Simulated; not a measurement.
## FePt (Tetraferroplatinum) under changes of volume

One of the cells (13.796 Å³/atom); the others are scaled copies at fixed shape and fractional positions:

```xyz
2
Lattice="2.7235 0.0000 0.0000 0.0000 2.7235 0.0000 0.0000 0.0000 3.7200" Properties=species:S:1:pos:R:3 pbc="T T T"
Pt    1.3618    1.3618    1.8600
Fe    0.0000    0.0000    0.0000
```

```yaml
Program: an electronic-structure code
Functional: r2SCAN
Potentials_or_basis: all-electron LAPW, scalar-relativistic
Cutoff: 282 eV (chosen from the basis error)
Basis_error_allowed: 0.001 eV/atom
k_mesh: 10 × 10 × 7
Occupations: fermi-dirac, width 0.05 eV
Spin: collinear spin, ferromagnetic start
Starting_moments: "[0.0, 3.0] μB"
```

| volume (Å³/atom) | energy over the lowest point (meV/atom) | pressure (GPa) | moment (μB per cell) |
| --- | --- | --- | --- |
| 12.969 | 51.90 | 18.2 | 3.47 |
| 13.245 | 25.72 | 12.5 | 3.53 |
| 13.521 | ? | ? | ? |
| 13.796 | 0.30 | 2.4 | 3.60 |
| 14.072 | 0.00 | -2.0 | 3.62 |
| 14.348 | 6.97 | -6.0 | 3.62 |
| 14.624 | 20.45 | -9.5 | 3.63 |

What does the run at 13.521 Å³/atom give?

Energy over the lowest point 8.68 meV/atom; pressure 7.2 GPa; moment 3.58 μB per cell.

Worked out: A Birch-Murnaghan fit of order 3 (a polynomial in V^(-2/3)) to the other rows has its minimum at 13.95 Å³/atom with B0 = V·E''(V) = 222 GPa and B' = 3.2 at fixed shape and positions, which overstates the stiffness. It gives 8.71 meV/atom at 13.521 Å³/atom, against the run's 8.68, and -dE/dV = 7.3 GPa, against 7.2. A parabola through the other rows of the moment, of slope 0.132 μB per Å³/atom there, gives 3.57 μB, against the run's 3.58.

Energies are extrapolated to zero smearing.

Run times: 7 timed runs behind this (r2SCAN single point; inputs of 2 atoms) took 77 to 79 s of wall time each (median 77 s), on 2 threads of Arm Neoverse V2. Launch command: `dft run input.yaml --threads 2 --pin off --max-ram 6144MiB --backend cpu --events-out ev --progress --plain --runs-dir out`. The hosts were shared with other jobs. The program was a development build.
